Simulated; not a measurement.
Runs of the program on CsH. The structure is cubic, space group Pm-3m (No. 221). The conventional cell has a = 3.818 Å, b = 3.818 Å, c = 3.818 Å, α = 90.00°, β = 90.00°, γ = 90.00°. Around Cs (site symmetry m-3m) lie 8 H at 3.31 Å. Around H (site symmetry m-3m) lie 8 Cs at 3.31 Å. The cell comes from a database or a generator and needn't be the stable form of this composition.

```tsv
screening (1/Å)	gap on the mesh (eV)	pressure (GPa)
0.15	3.77	0.2
0.3	3.40	0.2
0.4	3.23	0.2
0.2	(b)	0.2
0.1	(a)	0.2
```

Alike in all rows: task single point; level HSE06 form with a typed share of exact exchange; potentials or basis built-in PAW; no spin polarisation; cell as given; k mesh 4 × 4 × 4; cutoff (eV) 420; smearing fermi-dirac 0.05 eV.

**Question.** Fill in the values left out.

**Answer.** (a) 3.93; (b) 3.63.

Caveats: spin-orbit coupling is left out, which moves the levels of the heavy elements; the PAW data sets come from PBE, with cores solved anew for the run's functional, which leaves a small shift of forces and pressure; the thresholds are loose for stress.

A k mesh can miss the band edges, and the runs leave out spin-orbit coupling on Cs.

Cost: 5 timed runs behind this (inputs of 2 atoms) took 17 to 18 s of wall time each (median 17 s), on 2 threads of Intel Xeon Platinum 8259CL (Skylake/Cascade Lake). Launch command: `dft run input.yaml --threads 2 --pin off --max-ram 5632MiB --backend cpu --events-out ev --progress --plain --runs-dir out`. The hosts were shared with other jobs. The program was a development build.
